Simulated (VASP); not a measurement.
# TiSe₂: electron localisation function

TiSe₂, P-3m1 (no. 164), 3 atoms in the cell. LDA, electron localisation function; PAW potentials Se, Ti_sv (LDA set).

## Input

INCAR:
```
PREC = Accurate
ENCUT = 750
EDIFF = 1E-7
ISMEAR = 0
SIGMA = 0.02
LASPH = True
LREAL = False
ALGO = Normal
NELM = 120
LWAVE = False
LCHARG = False
NBANDS = 19
GGA = CA
LMAXMIX = 4
LELF = True
NPAR = 1
```

KPOINTS:
```
Automatic mesh
0
Gamma
  13 13 7
  0 0 0
```

POSCAR:
```
TiSe2
1.0
    3.5360000000      0.0000000000      0.0000000000
   -1.7680000000      3.0622658278      0.0000000000
    0.0000000000      0.0000000000      6.0040000000
Se Ti
2 1
Direct
    0.6666666667      0.3333333333      0.7448000000
    0.3333333333      0.6666666667      0.2552000000
    0.0000000000      0.0000000000      0.0000000000
```

Commands:
```
cat potpaw_LDA.64/Se/POTCAR potpaw_LDA.64/Ti_sv/POTCAR > POTCAR
mpirun -np 4 vasp_std > vasp.out
```

## Result

- Largest ELF farther than 0.7 Å from a nucleus: 0.914

ELF midway between the nearest atoms of each pair of elements:

| Atoms | Distance (Å) | ELF |
|---|---|---|
| Se-Ti | 2.553 | 0.540 |

ELF along the shortest bond, outside the cores:

| Distance from the first atom (Å) | ELF |
|---|---|
| 0.77 | 0.843 |
| 0.89 | 0.848 |
| 1.02 | 0.818 |
| 1.15 | 0.730 |
| 1.28 | 0.540 |
| 1.40 | 0.327 |
| 1.53 | 0.254 |
| 1.66 | 0.300 |
| 1.79 | 0.393 |

VASP 6.6.1 took 39 s on 4 cores (Intel Xeon Platinum 8488C (Sapphire Rapids)), a shared host.
